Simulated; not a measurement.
**ScS from LDA upwards**

The starting cell is an entry of the Crystallography Open Database (1970):

```
Sc S
1.0
     0.00000    2.58300    2.58300
     2.58300    0.00000    2.58300
     2.58300    2.58300    0.00000
Sc S
1 1
Cartesian
  2.5830 2.5830 2.5830
  0.0000 0.0000 0.0000
```

Atoms and cell were relaxed at zero pressure with plane-wave PAW DFT (one set of PAW datasets, made under PBE, for all functionals; 420 eV; 11×11×11 Γ-centred mesh, fermi-dirac occupations of width 0.100 eV; no spin polarisation, no spin-orbit coupling, no dispersion correction), keeping the symmetry (Fm-3m, No. 225).

Question: How do the functionals compare with each other and with the entry?

Answer: The relaxed conventional cells:

```csv
functional,a (Å),volume (Å³/atom),formation energy (eV/atom)
LDA,5.101,16.59,-2.102
PBEsol,5.149,17.06,-2.007
PBE,5.220,17.78,-1.887
the entry,5.166,17.23,–
```

LDA gives the smallest volume and PBE the largest, 7.2 % more, the usual order, since LDA overbinds and PBE's gradient terms loosen the lattice. Against the entry's volume: LDA -3.8 %, PBEsol -1.0 %, PBE +3.2 %; PBEsol comes nearest. The formation energies span 0.21 eV an atom, lowest under LDA.

Caveats: each relaxation keeps the start's symmetry, so a distorted cell may lie lower; computed cells are at 0 K with fixed nuclei, while the entry holds thermal expansion, often some tenths of a per cent in volume and more in soft crystals; formation energies are at zero smearing against the elements' usual phases under the same functional, gases as free molecules, uncorrected.

Time and hardware: 4 timed runs behind this (inputs of 2 atoms) needed 4 to 7.1 s of wall time each, on 2 threads of Intel Xeon Platinum 8488C (Sapphire Rapids). Launch command: `dft run input.yaml --threads 2 --pin off --max-ram 5632MiB --backend cpu --events-out ev --progress --plain --runs-dir out`. The hosts were shared with other jobs. The program was a development build.
